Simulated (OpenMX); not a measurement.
# Li2O (Fm-3m) in OpenMX: equation of state, part 2 of 2

OpenMX 3.8.5. The steps go on from the part before.

## 6. Single point, PBE, 7.89 Å³/atom (volume scaled by 0.94)

The input, Li2O.dat:

```
System.CurrrentDirectory             ./
System.Name                          Li2O
DATA.PATH                            ./DFT_DATA13
level.of.stdout                      1
level.of.fileout                     0
Species.Number                       2
<Definition.of.Atomic.Species
  O   O6.0-s2p2d1            O_PBE13
  Li  Li8.0-s3p2             Li_PBE13
Definition.of.Atomic.Species>

Atoms.Number                         3
Atoms.SpeciesAndCoordinates.Unit     FRAC
<Atoms.SpeciesAndCoordinates
    1  O     0.0000000000    0.0000000000    0.0000000000   3.000  3.000
    2  Li    0.2500000000    0.2500000000    0.2500000000   1.500  1.500
    3  Li    0.7500000000    0.7500000000    0.7500000000   1.500  1.500
Atoms.SpeciesAndCoordinates>

Atoms.UnitVectors.Unit               Ang
<Atoms.UnitVectors
     0.0000000000    2.2793542295    2.2793542295
     2.2793542295    0.0000000000    2.2793542295
     2.2793542295    2.2793542295    0.0000000000
Atoms.UnitVectors>

scf.XcType                           GGA-PBE
scf.SpinPolarization                 off
scf.ElectronicTemperature            580.226
scf.maxIter                          100
scf.EigenvalueSolver                 band
scf.Kgrid                            11 11 11
scf.Mixing.Type                      rmm-diisk
scf.Init.Mixing.Weight               0.05
scf.Min.Mixing.Weight                0.001
scf.Max.Mixing.Weight                0.3
scf.Mixing.History                   25
scf.Mixing.StartPulay                8
scf.criterion                        1.0e-8
MD.Type                              nomd
scf.Ngrid                            32 32 32
scf.energycutoff                     400.0
```

Potentials or basis: OpenMX 2013 PBE set, O6.0-s2p2d1, Li8.0-s3p2, fixed grid of 32 × 32 × 32 points.

Run with:

```console
> openmx Li2O.dat -nt 1 > Li2O.std
```

Li2O.out:

```text
Required cutoff energy (Ryd) for 3D-grids = 408.5448
      Used cutoff energy (Ryd) for 3D-grids = 408.5448, 408.5448, 408.5448
  Num. of grids of a-, b-, and c-axes = 32, 32, 32

  Num.Grid1.    32
  Num.Grid2.    32
  Num.Grid3.    32

  Cell_Volume =    159.831351786743 (Bohr^3)
  GridVol     =      0.004877665765 (Bohr^3)
  Cell vectors (bohr) of the grid cell (gtv)
    gtv_a =  0.000000000000,  0.134604841396,  0.134604841396
    gtv_b =  0.134604841396,  0.000000000000,  0.134604841396
    gtv_c =  0.134604841396,  0.134604841396,  0.000000000000
    |gtv_a| =  0.190359992263
    |gtv_b| =  0.190359992263
    |gtv_c| =  0.190359992263

***********************************************************

***********************************************************
                  SCF history at MD= 1
***********************************************************

   SCF=   1  NormRD=  1.000000000000  Uele= -13.394738202848
   SCF=   2  NormRD=  1.850172299166  Uele= -13.294356286419
   SCF=   3  NormRD=  1.790943150989  Uele= -13.276153152439
   SCF=   4  NormRD=  0.901377670696  Uele= -13.002693890352
   SCF=   5  NormRD=  0.445419689909  Uele= -12.823896941652
   SCF=   6  NormRD=  0.337957506007  Uele= -12.753189505465
   SCF=   7  NormRD=  0.245037833689  Uele= -12.740401904566
   SCF=   8  NormRD=  0.172124388855  Uele= -12.735034510146
   SCF=   9  NormRD=  0.008843234412  Uele= -12.721757479323
   SCF=  10  NormRD=  0.006977812987  Uele= -12.717535302482
   SCF=  11  NormRD=  0.000841654990  Uele= -12.718175360353
   SCF=  12  NormRD=  0.000248343445  Uele= -12.718488418150
   SCF=  13  NormRD=  0.000031083429  Uele= -12.718416717744
   SCF=  14  NormRD=  0.000000349835  Uele= -12.718405904493
   SCF=  15  NormRD=  0.000000025593  Uele= -12.718406025103
   SCF=  16  NormRD=  0.000000007803  Uele= -12.718406030728

***********************************************************
        Total energy (Hartree) at MD = 1
***********************************************************

  Uele.        -12.718406030728

  Ukin.         25.818922087095
  UH0.        -541.765883298625
[... 126 lines left out ...]
  s           1   -0.001034832 -0.001034832  -0.002069664   0.000000000
   sum over m     -0.001034832 -0.001034832  -0.002069664   0.000000000
   sum over m+mul  0.906968924  0.906968924   1.813937849   0.000000000
  px          0    0.801637763  0.801637763   1.603275525   0.000000000
  py          0    0.801637692  0.801637692   1.603275385   0.000000000
  pz          0    0.801637680  0.801637680   1.603275360   0.000000000
   sum over m      2.404913135  2.404913135   4.809826270   0.000000000
  px          1   -0.001864233 -0.001864233  -0.003728465   0.000000000
  py          1   -0.001864208 -0.001864208  -0.003728415   0.000000000
  pz          1   -0.001864205 -0.001864205  -0.003728411   0.000000000
   sum over m     -0.005592645 -0.005592645  -0.011185291   0.000000000
   sum over m+mul  2.399320490  2.399320490   4.798640979   0.000000000
  d3z^2-r^2   0   -0.000420660 -0.000420660  -0.000841321   0.000000000
  dx^2-y^2    0   -0.000420662 -0.000420662  -0.000841323   0.000000000
  dxy         0    0.000046012  0.000046012   0.000092023   0.000000000
  dxz         0    0.000046012  0.000046012   0.000092023   0.000000000
  dyz         0    0.000046011  0.000046011   0.000092022   0.000000000
   sum over m     -0.000703288 -0.000703288  -0.001406576   0.000000000
   sum over m+mul -0.000703288 -0.000703288  -0.001406576   0.000000000

    2   Li          Up spin      Down spin     Sum           Diff
            multiple
  s           0    0.998866165  0.998866165   1.997732329   0.000000000
   sum over m      0.998866165  0.998866165   1.997732329   0.000000000
  s           1    0.115690919  0.115690919   0.231381838   0.000000000
   sum over m      0.115690919  0.115690919   0.231381838   0.000000000
  s           2    0.021233691  0.021233691   0.042467382   0.000000000
   sum over m      0.021233691  0.021233691   0.042467382   0.000000000
   sum over m+mul  1.135790775  1.135790775   2.271581550   0.000000000
  px          0    0.043980051  0.043980051   0.087960102   0.000000000
  py          0    0.043980132  0.043980132   0.087960264   0.000000000
  pz          0    0.043980134  0.043980134   0.087960267   0.000000000
   sum over m      0.131940317  0.131940317   0.263880634   0.000000000
  px          1    0.026491892  0.026491892   0.052983783   0.000000000
[... 10 lines left out ...]
   sum over m      0.115690919  0.115690919   0.231381839   0.000000000
  s           2    0.021233691  0.021233691   0.042467382   0.000000000
   sum over m      0.021233691  0.021233691   0.042467382   0.000000000
   sum over m+mul  1.135790775  1.135790775   2.271581550   0.000000000
  px          0    0.043980051  0.043980051   0.087960102   0.000000000
  py          0    0.043980132  0.043980132   0.087960264   0.000000000
  pz          0    0.043980134  0.043980134   0.087960267   0.000000000
   sum over m      0.131940317  0.131940317   0.263880634   0.000000000
  px          1    0.026491892  0.026491892   0.052983783   0.000000000
  py          1    0.026491973  0.026491973   0.052983947   0.000000000
  pz          1    0.026491980  0.026491980   0.052983961   0.000000000
   sum over m      0.079475845  0.079475845   0.158951691   0.000000000
   sum over m+mul  0.211416162  0.211416162   0.422832324   0.000000000

***********************************************************
       xyz-coordinates (Ang) and forces (Hartree/Bohr)
***********************************************************

<coordinates.forces
  3
    1     O     0.00000   0.00000   0.00000  -0.000000000054  0.000000000000  0.000000000000
    2    Li     1.13968   1.13968   1.13968   0.000002663158  0.000002726189 -0.000013494508
    3    Li     3.41903   3.41903   3.41903  -0.000002663104 -0.000002726189  0.000013494508
coordinates.forces>

***********************************************************
       Fractional coordinates of the final structure
***********************************************************

     1      O     0.00000000000000   0.00000000000000   0.00000000000000
     2     Li     0.25000000000000   0.25000000000000   0.25000000000000
     3     Li     0.75000000000000   0.75000000000000   0.75000000000000
```

What came out:

* Free energy: -854.4003 eV
* Band gap on the k mesh: 5.28 eV, indirect (least direct gap 5.65 eV)
* Mulliken charges: O -0.61; Li +0.31 e

Caveat: Mulliken charges move with the basis; an odd mesh through Γ misses points on the zone boundary, where band edges often lie; the basis of atomic orbitals isn't converged, which shifts pressures, moduli and gaps.

## 7. Single point, PBE, 8.90 Å³/atom (volume scaled by 1.06)

Li2O.dat: that of step 6 with these lines changed.

```diff
@@ -21,5 +21,5 @@
 <Atoms.UnitVectors
-     0.0000000000    2.2793542295    2.2793542295
-     2.2793542295    0.0000000000    2.2793542295
-     2.2793542295    2.2793542295    0.0000000000
+     0.0000000000    2.3724905637    2.3724905637
+     2.3724905637    0.0000000000    2.3724905637
+     2.3724905637    2.3724905637    0.0000000000
 Atoms.UnitVectors>
```

Run with:

```console
> openmx Li2O.dat -nt 1 > Li2O.std
```

The run converged. Its results:

| Quantity | Value |
| --- | --- |
| Free energy | -854.3904 eV |
| Band gap on the k mesh | 4.60 eV, direct |
| Mulliken charges | O -0.61; Li +0.31 e |

Caveat: Mulliken charges move with the basis; an odd mesh through Γ misses points on the zone boundary, where band edges often lie; the basis of atomic orbitals isn't converged, which shifts pressures, moduli and gaps.

## 8. Equation of state, PBE

No new run: the results of the series are fitted here.

It converged, with:

| Item | Value |
| --- | --- |
| Equilibrium volume | 8.33 Å³/atom (rough: see the caveat) |
| Bulk modulus | 87 GPa (rough) |

Energy against volume, from the lowest point:
| volume (Å³/atom) | energy (meV/atom) |
| --- | --- |
| 7.895 | 6.46 |
| 8.063 | 2.31 |
| 8.231 | 0.23 |
| 8.399 | 0.00 |
| 8.567 | 1.58 |
| 8.735 | 4.89 |
| 8.903 | 9.78 |

Caveat: the fit is doubtful: noisy points or a state that changes with volume; volumes in these bases differ from converged ones by about 1 %, for some elements by several; the basis of atomic orbitals isn't converged, which shifts pressures, moduli and gaps.
